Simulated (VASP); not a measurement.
Write the native input for VASP 6.6.1 that does the following.

```
Task                   : single point
Functional             : PBE
Potentials or basis    : VASP PAW PBE potentials, release 64 (Be, N)
Cutoff                 : 520 eV
k mesh                 : 4 × 4 × 4
Occupations            : gaussian, width 0.1 eV
Spin                   : no spin polarisation
Dipole correction      : no
Further INCAR settings : LREAL = Auto; ALGO = Fast; EDIFF = 1e-07; NBANDS = 90
```

The structure of Be3N2 lies in POSCAR:

```
Be3N2
1.0
   -4.0637526701      4.0637526701      4.0637526701
    4.0637526701     -4.0637526701      4.0637526701
    4.0637526701      4.0637526701     -4.0637526701
Be N
24 16
Direct
    0.5043954100      0.7647163200      0.5309326600
    0.2396790900      0.7662163400      0.7352836800
    0.9734627500      0.9690673400      0.7337836600
    0.9690673400      0.7337836600      0.9734627500
    0.5265372500      0.2603209100      0.9956045900
    0.5309326600      0.5043954100      0.7647163200
    0.7647163200      0.5309326600      0.5043954100
    0.7352836800      0.2396790900      0.7662163400
    0.2603209100      0.9956045900      0.5265372500
    0.7337836600      0.9734627500      0.9690673400
    0.9956045900      0.5265372500      0.2603209100
    0.7662163400      0.7352836800      0.2396790900
    0.4956045900      0.2352836800      0.4690673400
    0.7603209100      0.2337836600      0.2647163200
    0.0265372500      0.0309326600      0.2662163400
    0.0309326600      0.2662163400      0.0265372500
    0.4734627500      0.7396790900      0.0043954100
    0.4690673400      0.4956045900      0.2352836800
    0.2352836800      0.4690673400      0.4956045900
    0.2647163200      0.7603209100      0.2337836600
    0.7396790900      0.0043954100      0.4734627500
    0.2662163400      0.0265372500      0.0309326600
    0.0043954100      0.4734627500      0.7396790900
    0.2337836600      0.2647163200      0.7603209100
    0.2287565200      0.7500000000      0.9787565200
    0.9787565200      0.2287565200      0.7500000000
    0.2500000000      0.5212434800      0.2712434800
    0.5212434800      0.2712434800      0.2500000000
    0.7500000000      0.9787565200      0.2287565200
    0.2712434800      0.2500000000      0.5212434800
    0.7712434800      0.2500000000      0.0212434800
    0.0212434800      0.7712434800      0.2500000000
    0.7500000000      0.4787565200      0.7287565200
    0.4787565200      0.7287565200      0.7500000000
    0.2500000000      0.0212434800      0.7712434800
    0.7287565200      0.7500000000      0.4787565200
    0.5000000000      0.0000000000      0.5000000000
    0.0000000000      0.5000000000      0.5000000000
    0.0000000000      0.0000000000      0.0000000000
    0.5000000000      0.5000000000      0.0000000000
```

The cell comes from a database or a generator and needn't be the stable form of this composition.

These files were run (other wordings do the same):

INCAR

```
SYSTEM = Be3N2
  PREC = Accurate
  ENCUT = 520
  EDIFF = 1E-7
  ISMEAR = 0
  SIGMA = 0.1
  LREAL = Auto
  LASPH = .TRUE.
  NELM = 100
  ALGO = Fast
  ISIF = 2
  LWAVE = .FALSE.
  LCHARG = .FALSE.
  GGA = PE
  NBANDS = 90
```

KPOINTS

```
Automatic mesh
0
G
  4 4 4
  0 0 0
```

Potentials or basis: VASP PAW PBE potentials, release 64 (Be, N).

The run is started by

```sh
$ cat potpaw_PBE.64/Be/POTCAR potpaw_PBE.64/N/POTCAR > POTCAR
$ mpirun -np 1 vasp_std > vasp.out
```

It gave:

```json
{
 "Pressure": "2.5 GPa",
 "Largest force": "0.092 eV/Å",
 "Band gap on the k mesh": "3.34 eV, direct"
}
```

It took 8.8 min on 1 thread of Intel(R) Xeon(R) Platinum 8259CL CPU @ 2.50GHz (Skylake/Cascade Lake), on a shared host, peak memory 0.45 GiB.
